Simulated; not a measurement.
NiI2:

```
CELL_PARAMETERS angstrom
1.94600 1.12352 6.54467
-1.94600 1.12352 6.54467
0.00000 -2.24705 6.54467
ATOMIC_POSITIONS crystal
I 0.75000 0.75000 0.75000
I 0.25000 0.25000 0.25000
Ni 0.00000 0.00000 0.00000
```

Base run:

* Program: an electronic-structure code
* Functional: PBEsol
* Potentials or basis: built-in PAW
* Cutoff: 420 eV (not typed: the program's choice for these potentials)
* k mesh: 8 × 8 × 8
* Occupations: fermi-dirac, width 0.05 eV
* Spin: collinear spin, ferromagnetic start
* Starting moments: [0.0, 0.0, 1.0] μB
* Hubbard terms: Ni d U = 8 eV

Its results: band gap on the k mesh 1.33 eV, indirect (least direct gap 1.66 eV); pressure -0.3 GPa; net moment 2.00 μB per cell; site moments I +0.12; Ni +1.62 μB; largest force 0.555 eV/Å.

After a change of settings the same cell gave: band gap on the k mesh 0.36 eV, indirect (least direct gap 0.75 eV); pressure -2.3 GPa; net moment 2.00 μB per cell; site moments I +0.20; Ni +1.37 μB; largest force 0.870 eV/Å. Which change was it?
A. hubbard terms from Ni d U = 8 eV to none; hubbard projectors from ortho-atomic (the default) to none
B. hubbard terms from Ni d U = 8 eV to Ni d U = 6 eV
C. hubbard terms from Ni d U = 8 eV to Ni d U = 3 eV

C.

Caveats: the magnetic or orbital state may not be the lowest; spin-orbit coupling is left out, which moves the levels of the heavy elements; the PAW data sets come from PBE, with cores solved anew for the run's functional, which leaves a small shift of forces and pressure; the density of states is complete only up to the lowest level of the last band computed.

Time and hardware: 8 timed runs behind this (inputs of 3 atoms) needed 39 to 99 s of wall time each (median 47 s), on 2 threads of Arm Neoverse V1. Launch command: `dft run input.yaml --threads 2 --pin off --max-ram 5632MiB --backend cpu --events-out ev --progress --plain --runs-dir out`. The hosts were shared, so the times are rough. The program was a development build.
